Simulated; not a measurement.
WSeS, a slab with vacuum:

```
CELL_PARAMETERS angstrom
3.24783 0.00000 0.00000
-1.62392 2.81270 0.00000
0.00000 0.00000 22.77338
ATOMIC_POSITIONS crystal
W 0.33333 0.66667 0.45132
W 0.00000 0.00000 0.15055
Se 0.00000 0.00000 0.37720
Se 0.00000 0.00000 0.52538
S 0.33333 0.66667 0.21810
S 0.33333 0.66667 0.08305
```

Base run:

| Property | Result |
| --- | --- |
| Program | unnamed code |
| Functional | PBEsol |
| Potentials or basis | all-electron LAPW, scalar-relativistic |
| Cutoff | 290 eV |
| Density cutoff | 1160 eV |
| Basis error allowed | 0.002 eV/atom |
| k mesh | 9 × 9 × 2 |
| Occupations | fermi-dirac, width 0.05 eV |
| Spin | no spin polarisation |

Its results: band gap on the k mesh 0.79 eV, direct; largest force 0.121 eV/Å.

Question: After a change of settings the same cell gave: band gap on the k mesh 1.59 eV, indirect (least direct gap 1.64 eV); largest force 0.126 eV/Å. Which change was it?
A. functional from PBEsol to LDA
B. functional from PBEsol to r2SCAN
C. k mesh from 9 × 9 × 2 to 5 × 5 × 2; occupations from fermi-dirac, width 0.05 eV to fermi-dirac, width 0.03 eV
D. basis error allowed from 0.002 eV/atom to 0.001 eV/atom

Answer: C.

Caveats: some runs use coarse meshes; spin-orbit coupling is left out, which moves the levels of the heavy elements.

Not every run made on this cell is shown here.

Time and hardware: 6 timed runs behind this (inputs of 6 atoms) took 20 s to 5.1 min of wall time each (median 3.1 min), on 4 threads of Arm Neoverse V1 or Intel Xeon 6975P-C (Granite Rapids). Of these: PBEsol single point (2 runs), 20 s to 2.3 min each; PBEsol band structure, 3.2 min. This isn't a like-for-like benchmark. The hosts were shared with other jobs. The program was a development build.
